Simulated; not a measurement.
TeRh: frozen-core PAW against all-electron methods

```
Te Rh
1.0
     4.02706    0.00000    0.00000
    -2.01353    3.48754    0.00000
     0.00000    0.00000    5.69372
Te Rh
2 2
Direct
  0.33333 0.66667 0.25000
  0.66667 0.33333 0.75000
  0.00000 0.00000 0.00000
  0.00000 0.00000 0.50000
```

Atoms are numbered in the order listed.

Conventional cell: a = 4.027 Å, b = 4.027 Å, c = 5.694 Å, α = 90.00°, β = 90.00°, γ = 120.00°. Te (atom 1) has 6 Rh at 2.73 Å as nearest neighbours. Rh (atom 3) has 6 Te at 2.73 Å and 2 Rh at 2.85 Å as nearest neighbours.

The cell is the one relaxed in the Materials Project (mp-1628), not relaxed further here; entries there can be hypothetical.

Spin–orbit coupling is left out, though it moves levels of the heavy atoms by tenths of an eV or more.

Methods: DFT, r2SCAN, PAW with the program's default frozen-core files, scalar-relativistic; DFT, r2SCAN, all-electron LAPW, scalar-relativistic.

For PAW: a Γ-centred 10×10×6 k mesh, Fermi–Dirac smearing of 0.03 eV, cutoff 500 eV, no spin polarisation; the PAW files were made with PBE, and the program remakes their frozen cores for this functional. LAPW targets a basis error of 1 meV/atom. The runs share mesh, smearing and spin set-up. Plane-wave (PAW) pressures include the program's estimate of the Pulay term.

Stress and pressure are positive in compression.

Levels count from the Fermi level.

PAW results:

```tsv
quantity	PAW
pressure (GPa)	-0.06
stress xx (GPa)	0.02
stress zz (GPa)	-0.23
highest filled level at A (eV)	-1.334
lowest empty level at A (eV)	1.707
highest filled level at M (eV)	-0.250
lowest empty level at M (eV)	2.004
```

Question: What does all-electron LAPW give for the same quantities?

Answer: 
```json
{"quantity": "pressure (GPa)", "LAPW": "-0.07"}
{"quantity": "stress xx (GPa)", "LAPW": "0.01"}
{"quantity": "stress zz (GPa)", "LAPW": "-0.23"}
{"quantity": "highest filled level at A (eV)", "LAPW": "-1.334"}
{"quantity": "lowest empty level at A (eV)", "LAPW": "1.706"}
{"quantity": "highest filled level at M (eV)", "LAPW": "-0.249"}
{"quantity": "lowest empty level at M (eV)", "LAPW": "2.004"}
```

Of two timed runs behind this (inputs of 4 atoms), the shorter took 40 s of wall time and the longer 89 s, on one thread of Intel Xeon Platinum 8488C (Sapphire Rapids). Launch command: `dft run input.yaml --threads 1 --pin off --max-ram 4096MiB --backend cpu --events-out ev --progress --plain --runs-dir out`. The hosts were shared, so the times are rough. The program was a development build.
